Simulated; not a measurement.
AgPt:

```xyz
2
Lattice="1.3977 0.8069 4.7465 -1.3977 0.8069 4.7465 0.0000 -1.6139 4.7465" Properties=species:S:1:pos:R:3 pbc="T T T"
Pt    0.0000    0.0000    7.1197
Ag    0.0000    0.0000    0.0000
```

The cell comes from a database or a generator and needn't be the stable form of this composition.

* Program: an electronic-structure code
* Task: relaxation of cell and atoms
* Functional: LDA
* Potentials or basis: built-in PAW
* Cutoff: 420 eV (not typed: the program's choice for these potentials)
* k mesh: 8 × 8 × 8
* Occupations: fermi-dirac, width 0.05 eV
* Spin: spin-orbit coupling, no magnetisation

At the start: volume 16.06 Å³/atom.

**Question.** Where does the relaxation end?

**Answer.** It ends after 5 steps and the volume is 15.22 Å³/atom (-5.3 %); space group R-3m (No. 166, to 0.05 Å).

Step by step:
```
step  energy change (eV)  largest force (eV/Å)  volume (Å³)
   1              0.0000                0.0000        32.12
   2             -0.0551                0.0000        30.70
   3             -0.0567                0.0000        30.40
   4             -0.0567                0.0000        30.43
   5             -0.0563                0.0000        30.43
```

Final structure:
```xyz
2
Lattice="1.3765 0.7947 4.6366 -1.3765 0.7947 4.6366 0.0000 -1.5895 4.6366" Properties=species:S:1:pos:R:3 pbc="T T T"
Pt    0.0000    0.0000    6.9549
Ag    0.0000    0.0000    0.0000
```

Caveat: the plane-wave basis is chosen anew once the cell has moved, so the energies of steps on either side of that aren't comparable; the PAW data sets come from PBE, with cores solved anew for the run's functional, which leaves a small shift of forces and pressure.

Run time: the LDA cell relaxation with spin-orbit coupling behind this (2 atoms in its input) took 1.8 min (wall time) on 2 threads of Intel Xeon at 2.5 GHz (Skylake/Cascade Lake), with a peak memory of 0.56 GiB. Command: `dft run input.yaml --threads 2 --pin off --max-ram 5632MiB --backend cpu --events-out ev --progress --plain --runs-dir out`. The host was shared, so the time is rough. The program was a development build.
